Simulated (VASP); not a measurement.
**CdTe under changes of volume**

One of the cells (36.041 Å³/atom); the others are scaled copies at fixed shape and fractional positions:

```xyz
4
Lattice="4.6640 0.0000 0.0000 -2.3320 4.0391 0.0000 0.0000 0.0000 7.6528" Properties=species:S:1:pos:R:3 pbc="T T T"
Te    2.3320    1.3464    6.6934
Te    0.0000    2.6927    2.8670
Cd    2.3320    1.3464    3.8292
Cd    0.0000    2.6927    0.0028
```

Measurements of this composition are mostly on another form, of space group No. 216.

| Property | Result |
| --- | --- |
| Program | VASP 6.6.1 |
| Functional | PBE |
| Potentials or basis | VASP PAW PBE potentials, release 64 (Te, Cd) |
| Cutoff | 520 eV |
| k mesh | 7 × 7 × 4 |
| Occupations | fermi-dirac, width 0.05 eV |
| Spin | no spin polarisation |

```csv
volume (Å³/atom),energy over the lowest point (meV/atom),pressure (GPa),gap on the mesh (eV),largest force (eV/Å)
33.214,35.32,3.9,0.89,0.009
33.921,20.31,2.9,0.82,0.006
34.628,9.73,1.9,0.75,0.004
36.041,0.00,0.3,0.63,0.002
36.748,?,?,?,?
37.454,2.94,-1.0,0.51,0.007
```

What does the run at 36.748 Å³/atom give?

Energy over the lowest point 0.06 meV/atom; pressure -0.4 GPa; gap on the mesh 0.57 eV; largest force 0.005 eV/Å.

Worked out: A Birch-Murnaghan fit of order 3 (a polynomial in V^(-2/3)) to the other rows has its minimum at 36.38 Å³/atom with B0 = V·E''(V) = 35 GPa and B' = 4.7 at fixed shape and positions, which overstates the stiffness. It gives 0.06 meV/atom at 36.748 Å³/atom, against the run's 0.06, and -dE/dV = -0.3 GPa, against -0.4. A straight line through the other rows of the gap, of slope -3.15 eV per unit of ln V (its deformation potential), gives 0.57 eV, against the run's 0.57.

Energies are extrapolated to zero smearing.

Caveats: spin-orbit coupling is left out, which moves the levels of the heavy elements.

Timing: 5 timed runs behind this (PBE equation of state; inputs of 4 atoms) needed 76 to 83 s of wall time each (median 79 s), on one MPI rank of Intel Xeon Platinum 8488C (Sapphire Rapids). Launch command: `mpirun -np 1 vasp_std > vasp.out`. The hosts were shared with other jobs.
